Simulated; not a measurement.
The cell is SnS2 (P6_3mc) from a database of computed structures; cell and atoms were relaxed with r2SCAN+rVV10. The symmetry is P6_3mc (No. 186, hexagonal); conventional cell a = 3.661 Å, c = 11.940 Å, 23.10 Å³ an atom. Around Sn lie 6 S at 2.57 Å; around S lie 3 Sn at 2.57 Å.

```
Sn S
1.0
     3.66087    0.00000    0.00000
    -1.83043    3.17041    0.00000
     0.00000    0.00000   11.93995
Sn S
2 4
Direct
  0.33333 0.66667 0.62504
  0.66667 0.33333 0.12504
  0.66667 0.33333 0.74761
  0.33333 0.66667 0.24761
  0.00000 0.00000 0.00236
  0.00000 0.00000 0.50236
```

5 runs of a plane-wave code on this cell differ in the functional (and in the settings that go with it). Levels are in eV from each run's valence top; v1 is the last filled band, c1 the first empty one.

Run A, mean stress -1.4 GPa (compression positive):

| point | v2 | v1 | c1 | c2 |
| --- | --- | --- | --- | --- |
| Γ | -0.16 | -0.03 | 3.86 | 5.02 |
| M | -0.39 | -0.24 | 3.03 | 3.45 |
| K | -0.93 | -0.36 | 4.61 | 4.61 |
| A | -0.22 | -0.22 | 4.52 | 4.52 |
| L | -0.40 | -0.40 | 3.33 | 3.33 |
| H | -0.86 | -0.86 | 4.49 | 4.49 |

Run B, mean stress -0.3 GPa (compression positive):

| point | v2 | v1 | c1 | c2 |
| --- | --- | --- | --- | --- |
| Γ | -0.16 | -0.03 | 3.58 | 4.75 |
| M | -0.38 | -0.23 | 2.85 | 3.25 |
| K | -0.91 | -0.36 | 4.40 | 4.40 |
| A | -0.21 | -0.21 | 4.25 | 4.25 |
| L | -0.39 | -0.39 | 3.14 | 3.14 |
| H | -0.85 | -0.85 | 4.29 | 4.29 |

Run C, mean stress -1.7 GPa (compression positive):

| point | v2 | v1 | c1 | c2 |
| --- | --- | --- | --- | --- |
| Γ | -0.22 | -0.02 | 1.69 | 2.85 |
| M | -0.36 | -0.28 | 1.08 | 1.47 |
| K | -0.89 | -0.34 | 2.52 | 2.52 |
| A | -0.27 | -0.27 | 2.40 | 2.40 |
| L | -0.43 | -0.43 | 1.39 | 1.39 |
| H | -0.82 | -0.82 | 2.41 | 2.41 |

Run D, mean stress -0.1 GPa (compression positive):

| point | v2 | v1 | c1 | c2 |
| --- | --- | --- | --- | --- |
| Γ | -0.17 | -0.03 | 2.90 | 4.04 |
| M | -0.38 | -0.24 | 2.15 | 2.54 |
| K | -0.90 | -0.35 | 3.67 | 3.67 |
| A | -0.22 | -0.22 | 3.56 | 3.56 |
| L | -0.40 | -0.40 | 2.44 | 2.44 |
| H | -0.84 | -0.84 | 3.56 | 3.56 |

Run E, mean stress +3.1 GPa (compression positive):

| point | v2 | v1 | c1 | c2 |
| --- | --- | --- | --- | --- |
| Γ | -0.22 | -0.02 | 1.94 | 3.03 |
| M | -0.35 | -0.28 | 1.28 | 1.65 |
| K | -0.85 | -0.34 | 2.67 | 2.67 |
| A | -0.27 | -0.27 | 2.59 | 2.59 |
| L | -0.42 | -0.42 | 1.57 | 1.57 |
| H | -0.79 | -0.79 | 2.57 | 2.57 |

Question: Match the runs to LDA, PBE, HSE06, PBE0, r2SCAN0.

Answer: A is r2SCAN0, B is PBE0, C is LDA, D is HSE06, E is PBE. In order of the gap: LDA 1.08, PBE 1.28, HSE06 2.15, PBE0 2.85, r2SCAN0 3.03 eV.

No spin polarisation and no zero-point or thermal motion.

No spin-orbit coupling is included; it can move band edges with weight on the heavy atoms by tenths of an eV.

The program warns that its thresholds are loose for a hybrid's stress.

The meshes of the hybrids are coarse, so their gaps aren't converged to the digits shown.

Time and hardware: 7 timed runs behind this (inputs of 6 atoms) needed 8.8 s to 4.3 min of wall time each (median 95 s), on 4 threads of Arm Neoverse N1. Of these: LDA single point, 8.8 s; PBE band structure, 17 s; r2SCAN+rVV10 relaxation, 95 s; HSE06 single point, 3.5 min; PBE0 single point, 3.5 min; r2SCAN0 single point, 4.3 min. Launch command: `dft run input.yaml --threads 4 --pin off --max-ram 7372MiB --backend cpu --events-out ev --progress --plain --runs-dir out`. This isn't a like-for-like benchmark. The hosts were shared, and the program was a development build.
